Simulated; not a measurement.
**Band table of GdTe**

```
Gd Te
1.0
     0.00000    3.11293    3.11293
     3.11293    0.00000    3.11293
     3.11293    3.11293    0.00000
Gd Te
1 1
Direct
  0.00000 0.00000 0.00000
  0.50000 0.50000 0.50000
```

Atom numbers follow the list: Gd1, Te2.

The cell is the one relaxed in the Materials Project (mp-574283), not relaxed further here; entries there can be hypothetical.

Where the f shell is localised, expect the real compound to differ from this run without U.

The magnetic state is the one reached from the start moments; no search over orders was made, so it needn't be the ground state.

Spin–orbit coupling is left out, though it moves levels of the heavy atoms by tenths of an eV or more.

All numbers below come from an electronic-structure code, DFT, PBE, all-electron LAPW, scalar-relativistic.

The runs use a Γ-centred 9×9×9 k mesh, Fermi–Dirac smearing of 0.05 eV, basis error target 1 meV/atom, spin-polarised from start moments Gd1 7 μB, ending with a cell moment of 6.82 μB.

Path points, in fractions of the reciprocal vectors: Γ (0.000, 0.000, 0.000), X (0.500, 0.000, 0.500), U (0.625, 0.250, 0.625), K (0.375, 0.375, 0.750), L (0.500, 0.500, 0.500), W (0.500, 0.250, 0.750). Levels in eV from the Fermi level, spin up; bands 22 to 37, counted from the lowest band of the run. The gap is zero.

```
# k(1/Å) point b22 b23 b24 b25 b26 b27 b28 b29 b30 b31 b32 b33 b34 b35 b36 b37
0.000 Γ -12.88 -4.81 -4.81 -4.81 -4.67 -4.66 -4.66 -4.66 -1.83 -1.83 -1.83 -0.12 -0.12 -0.12 0.49 0.49
0.126 - -12.83 -4.81 -4.81 -4.81 -4.67 -4.66 -4.66 -4.66 -2.36 -1.96 -1.96 -0.21 0.11 0.11 0.52 0.80
0.252 - -12.71 -4.84 -4.80 -4.80 -4.66 -4.66 -4.66 -4.66 -3.24 -2.23 -2.23 -0.45 0.61 0.66 0.66 1.06
0.378 - -12.54 -4.88 -4.79 -4.79 -4.67 -4.67 -4.67 -4.66 -3.96 -2.48 -2.48 -0.75 0.74 1.31 1.33 1.33
0.505 - -12.38 -4.95 -4.79 -4.79 -4.68 -4.67 -4.67 -4.65 -4.39 -2.67 -2.67 -1.06 0.92 1.61 1.97 1.97
0.631 - -12.25 -4.98 -4.79 -4.79 -4.68 -4.68 -4.68 -4.64 -4.58 -2.78 -2.78 -1.34 1.10 1.90 2.46 2.46
0.757 - -12.19 -4.89 -4.79 -4.79 -4.69 -4.67 -4.67 -4.65 -4.64 -2.83 -2.83 -1.55 1.27 2.01 2.71 2.71
0.883 - -12.17 -4.79 -4.79 -4.72 -4.69 -4.67 -4.67 -4.66 -4.63 -2.85 -2.85 -1.68 1.39 1.73 2.77 2.77
1.009 X -12.16 -4.80 -4.80 -4.70 -4.69 -4.67 -4.67 -4.63 -4.61 -2.86 -2.86 -1.72 1.43 1.54 2.78 2.78
1.054 - -12.16 -4.80 -4.80 -4.70 -4.69 -4.67 -4.67 -4.63 -4.61 -2.92 -2.87 -1.67 1.46 1.57 2.77 2.77
1.098 - -12.15 -4.80 -4.79 -4.70 -4.69 -4.67 -4.67 -4.63 -4.60 -3.07 -2.91 -1.55 1.54 1.65 2.74 2.76
1.143 - -12.14 -4.80 -4.79 -4.70 -4.69 -4.67 -4.67 -4.63 -4.59 -3.27 -2.97 -1.38 1.67 1.78 2.70 2.75
1.188 - -12.12 -4.81 -4.79 -4.70 -4.69 -4.67 -4.67 -4.63 -4.57 -3.50 -3.05 -1.19 1.85 1.94 2.64 2.72
1.232 - -12.09 -4.82 -4.78 -4.70 -4.69 -4.67 -4.67 -4.63 -4.54 -3.73 -3.14 -0.98 2.06 2.09 2.57 2.69
1.277 - -12.06 -4.84 -4.78 -4.70 -4.69 -4.67 -4.67 -4.63 -4.51 -3.96 -3.24 -0.77 2.22 2.31 2.48 2.64
1.321 - -12.03 -4.87 -4.77 -4.70 -4.69 -4.67 -4.66 -4.63 -4.47 -4.16 -3.35 -0.54 2.29 2.37 2.58 2.59
1.366 U -12.01 -4.91 -4.76 -4.71 -4.69 -4.67 -4.66 -4.63 -4.42 -4.34 -3.44 -0.30 2.26 2.32 2.52 2.88
1.443 - -11.99 -4.94 -4.76 -4.71 -4.69 -4.67 -4.66 -4.63 -4.45 -4.34 -3.53 -0.11 2.07 2.26 2.58 2.99
1.521 - -11.98 -4.98 -4.75 -4.72 -4.68 -4.67 -4.65 -4.63 -4.50 -4.27 -3.65 0.18 1.74 2.20 2.67 3.00
1.598 - -11.97 -5.01 -4.75 -4.73 -4.68 -4.67 -4.65 -4.63 -4.53 -4.19 -3.78 0.54 1.35 2.15 2.73 2.98
1.675 - -11.96 -5.02 -4.74 -4.74 -4.68 -4.68 -4.65 -4.63 -4.54 -4.14 -3.85 0.89 1.00 2.14 2.75 2.97
1.752 - -11.97 -5.01 -4.75 -4.73 -4.68 -4.67 -4.65 -4.63 -4.53 -4.19 -3.78 0.54 1.35 2.15 2.73 2.98
1.830 - -11.98 -4.98 -4.75 -4.72 -4.68 -4.67 -4.65 -4.63 -4.50 -4.27 -3.65 0.18 1.74 2.20 2.67 3.00
1.907 - -11.99 -4.94 -4.76 -4.71 -4.69 -4.67 -4.66 -4.63 -4.45 -4.34 -3.53 -0.11 2.07 2.26 2.58 2.99
1.984 K -12.01 -4.91 -4.76 -4.71 -4.69 -4.67 -4.66 -4.63 -4.42 -4.34 -3.44 -0.30 2.26 2.32 2.52 2.88
2.118 - -11.94 -5.17 -4.73 -4.72 -4.69 -4.66 -4.65 -4.63 -4.61 -4.23 -3.70 0.51 1.87 2.18 2.26 3.87
2.252 - -11.95 -5.37 -4.74 -4.71 -4.69 -4.68 -4.66 -4.64 -4.62 -3.98 -3.82 1.41 1.44 1.89 1.91 4.02
2.385 - -12.06 -5.34 -4.76 -4.71 -4.69 -4.68 -4.66 -4.64 -4.55 -3.78 -3.66 1.01 1.48 1.59 2.07 3.55
2.519 - -12.25 -5.12 -4.77 -4.74 -4.69 -4.68 -4.66 -4.65 -4.37 -3.55 -3.27 0.63 1.05 1.27 1.71 3.98
2.653 - -12.48 -4.93 -4.79 -4.77 -4.68 -4.67 -4.66 -4.66 -3.91 -3.16 -2.83 0.31 0.65 0.94 1.11 3.04
2.787 - -12.68 -4.85 -4.80 -4.79 -4.67 -4.66 -4.66 -4.66 -3.16 -2.66 -2.38 0.07 0.29 0.47 0.82 1.87
2.921 - -12.83 -4.82 -4.80 -4.80 -4.67 -4.66 -4.66 -4.66 -2.31 -2.12 -1.99 -0.07 0.00 0.08 0.62 0.92
3.054 Γ -12.88 -4.81 -4.81 -4.81 -4.67 -4.66 -4.66 -4.66 -1.83 -1.83 -1.83 -0.12 -0.12 -0.12 0.49 0.49
3.164 - -12.84 -4.81 -4.80 -4.80 -4.67 -4.66 -4.66 -4.66 -2.15 -2.00 -2.00 -0.05 -0.05 -0.02 0.70 0.70
3.273 - -12.74 -4.84 -4.80 -4.80 -4.66 -4.66 -4.66 -4.66 -2.81 -2.38 -2.38 0.11 0.13 0.13 1.25 1.25
3.382 - -12.59 -4.89 -4.78 -4.78 -4.67 -4.67 -4.66 -4.66 -3.52 -2.80 -2.80 0.23 0.38 0.38 1.97 1.97
3.491 - -12.40 -5.01 -4.76 -4.76 -4.68 -4.68 -4.66 -4.66 -4.11 -3.18 -3.18 0.40 0.70 0.70 2.77 2.77
3.601 - -12.19 -5.28 -4.74 -4.74 -4.68 -4.68 -4.66 -4.65 -4.45 -3.50 -3.50 0.64 1.08 1.08 3.58 3.58
3.710 - -12.00 -5.63 -4.71 -4.71 -4.69 -4.69 -4.66 -4.65 -4.58 -3.76 -3.76 0.99 1.48 1.48 3.31 4.32
3.819 - -11.87 -5.90 -4.70 -4.70 -4.67 -4.67 -4.66 -4.66 -4.62 -3.92 -3.92 1.44 1.81 1.81 2.64 4.84
3.928 L -11.82 -5.99 -4.70 -4.70 -4.66 -4.66 -4.66 -4.66 -4.63 -3.98 -3.98 1.93 1.95 1.95 2.07 4.98
4.018 - -11.83 -5.96 -4.70 -4.70 -4.66 -4.66 -4.66 -4.66 -4.63 -3.99 -3.96 1.64 1.93 2.03 2.30 4.79
4.107 - -11.85 -5.85 -4.70 -4.70 -4.67 -4.66 -4.66 -4.66 -4.63 -4.01 -3.92 1.41 1.74 2.07 2.70 4.43
4.196 - -11.87 -5.68 -4.70 -4.70 -4.68 -4.67 -4.66 -4.66 -4.63 -4.04 -3.86 1.23 1.46 2.16 3.06 3.97
4.285 - -11.90 -5.46 -4.71 -4.71 -4.67 -4.67 -4.66 -4.65 -4.63 -4.08 -3.81 1.11 1.19 2.26 3.21 3.46
4.374 - -11.94 -5.22 -4.73 -4.73 -4.68 -4.67 -4.65 -4.63 -4.63 -4.11 -3.80 0.98 1.04 2.32 2.98 3.12
4.464 - -11.96 -5.02 -4.74 -4.74 -4.68 -4.68 -4.65 -4.63 -4.54 -4.14 -3.85 0.89 1.00 2.14 2.75 2.97
4.553 - -11.98 -4.90 -4.75 -4.75 -4.68 -4.68 -4.65 -4.63 -4.37 -4.16 -3.97 0.92 0.98 1.79 2.77 2.85
4.642 W -11.99 -4.87 -4.75 -4.75 -4.68 -4.68 -4.65 -4.63 -4.16 -4.16 -4.15 0.98 0.98 1.61 2.78 2.81
4.705 - -12.00 -4.87 -4.76 -4.74 -4.68 -4.68 -4.65 -4.63 -4.28 -4.11 -4.03 0.56 1.38 1.60 2.78 2.81
4.768 - -12.02 -4.85 -4.77 -4.73 -4.68 -4.68 -4.65 -4.63 -4.37 -4.00 -3.88 0.13 1.59 1.75 2.78 2.80
4.831 - -12.04 -4.84 -4.78 -4.72 -4.68 -4.67 -4.66 -4.63 -4.45 -3.83 -3.70 -0.28 1.56 2.07 2.75 2.78
4.894 - -12.08 -4.82 -4.78 -4.71 -4.68 -4.67 -4.66 -4.63 -4.51 -3.60 -3.51 -0.68 1.54 2.34 2.59 2.78
4.957 - -12.11 -4.81 -4.79 -4.71 -4.69 -4.67 -4.67 -4.63 -4.56 -3.35 -3.31 -1.05 1.51 2.27 2.54 2.78
5.021 - -12.14 -4.80 -4.79 -4.70 -4.69 -4.67 -4.67 -4.63 -4.59 -3.11 -3.10 -1.38 1.49 1.89 2.68 2.78
5.084 - -12.16 -4.80 -4.80 -4.70 -4.69 -4.67 -4.67 -4.63 -4.61 -2.93 -2.92 -1.62 1.46 1.62 2.75 2.78
5.147 X -12.16 -4.80 -4.80 -4.70 -4.69 -4.67 -4.67 -4.63 -4.61 -2.86 -2.86 -1.72 1.43 1.54 2.78 2.78
```

Timing: the run behind this (2 atoms in its input) took 75 s of wall time on one thread (processor not recorded). Launch command: `dft run input.yaml --threads 1 --pin off --max-ram 3072MiB --backend cpu --events-out ev --progress --plain --runs-dir out`. The program was a development build.
